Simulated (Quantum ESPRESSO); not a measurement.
Runs of Quantum ESPRESSO 7.5 on Li2S. It takes space group Fm-3m (No. 225, cubic). Conventional cell: a = 5.689 Å, b = 5.689 Å, c = 5.689 Å, α = 90.00°, β = 90.00°, γ = 90.00°. Around S (site symmetry m-3m) lie 8 Li at 2.46 Å. Around Li (site symmetry -43m) lie 4 S at 2.46 Å. 

| task | level | potentials or basis | k mesh | cutoff (eV) | smearing | share of exact exchange | q mesh for exact exchange | cutoff for exact exchange | SCF threshold | form of the LDA correlation | mesh quality | pressure (GPa) | V0 of scaled cells (Å³/atom) | B0 (GPa) |
| --- | --- | --- | --- | --- | --- | --- | --- | --- | --- | --- | --- | --- | --- | --- |
| band structure | LDA | GBRV 1.5 LDA | 8 × 8 × 8 | 612 | fermi-dirac 0.05 eV | - | - | - | 6e-10 Ry | PZ81 | not flagged | -2.6 | - | - |
| energy-loss spectrum | PBE | PseudoDojo 0.4.1 SR PBE standard | 4 × 4 × 4, shifted | 1007 | fermi-dirac 0.05 eV | - | - | - | 6e-10 Ry | - | coarse | 0.4 | - | - |
| equation of state | PBE | PseudoDojo 0.4.1 SR PBE standard | 8 × 8 × 8 | 1007 | fermi-dirac 0.05 eV | - | - | - | 6e-10 Ry | - | not flagged | - | (a) | (b) |
| equation of state | PBE+D3(BJ) | PseudoDojo 0.4.1 SR PBE standard | 8 × 8 × 8 | 1007 | fermi-dirac 0.05 eV | - | - | - | 6e-10 Ry | - | not flagged | - | 14.53 | 46 |

Alike in all rows: no spin polarisation; cell as given.

Task: Fill in the values left out.

Result: (a) 15.48; (b) 41.

Not every run made on this cell is shown here.

Cost: 4 timed runs behind this (inputs of 3 atoms) needed 28 s to 4 min of wall time each, on 1 to 2 threads or MPI ranks of various Arm Neoverse and Intel Xeon processors. Among them: LDA band structure, 28 s on 2 MPI ranks; PBE equation of state, 71 s on one thread; PBE+D3(BJ) equation of state, 76 s on one thread. Each time covers all that its run computed. The hosts were shared with other jobs, which can slow a run.
